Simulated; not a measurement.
Take a crystal in which Ba has been replaced by Ca on all its sites, with the cell rescaled by a rough guess (in some cases also distorted within its space group) and nothing relaxed:

```
Ca Cd
1.0
     3.98631    0.00000    0.00000
     0.00000    3.98631    0.00000
     0.00000    0.00000    3.98631
Ca Cd
1 1
Direct
  0.00000 0.00000 0.00000
  0.50000 0.50000 0.50000
```

Theory: DFT PBE, scalar-relativistic, plane waves, PAW.

Plane waves to 420 eV, a k mesh through Γ of 10×10×10 on the computed 2-atom cell and Gaussian smearing (0.10 eV); no spin polarisation.

(1) What pressure does the cell carry?

(2) Is it a metal on this mesh?

(3) What is its energy against the elements in their standard states?

Results:

(1) The pressure is -2.6 GPa (positive in compression), so the cell would contract.

(2) Yes, a band crosses the Fermi level.

(3) -0.337 eV/atom at this unrelaxed geometry, with the elements in the same functional.

Run times: 3 timed runs behind this needed 4 to 11 s of wall time each, on one thread (processor not recorded). Among them: PBE single point, 4.3 s. The program was a development build.
